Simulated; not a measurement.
Crystal: SiO2.

```
CELL_PARAMETERS angstrom
-2.47729 2.47729 3.65567
2.47729 -2.47729 3.65567
2.47729 2.47729 -3.65567
ATOMIC_POSITIONS crystal
Si 0.75000 0.25000 0.50000
Si 0.00000 0.00000 0.00000
O 0.87500 0.02821 0.65321
O 0.77821 0.12500 0.15321
O 0.97179 0.62500 0.84679
O 0.37500 0.22179 0.34679
```

The cell comes from a database or a generator and needn't be the stable form of this composition.

Base run:

```yaml
Program: an electronic-structure code
Functional: r2SCAN
Potentials_or_basis: all-electron LAPW, scalar-relativistic
Cutoff: 510 eV (chosen from the basis error)
Basis_error_allowed: 0.002 eV/atom
k_mesh: 8 × 8 × 8
Occupations: fermi-dirac, width 0.05 eV
Spin: no spin polarisation
```

Its results: band gap on the k mesh 6.55 eV, direct; pressure 0.0 GPa; largest force 0.010 eV/Å.

Question: The run is repeated on the same cell with these changes: functional from r2SCAN to LDA. What comes out?

Answer: Band gap on the k mesh 5.71 eV, direct; pressure -1.4 GPa; largest force 0.083 eV/Å.

r2SCAN gives the wider gap, since meta-GGAs in the generalised Kohn-Sham scheme recover part of the derivative discontinuity.

Wall-clock times with 6 atoms in the input: LDA band structure, 34 s; r2SCAN band structure, 36 s. They ran on 4 threads of Intel Xeon 6975P-C (Granite Rapids). The times give a sense of scale, and aren't a controlled comparison. The hosts were shared with other jobs. The program was a development build.
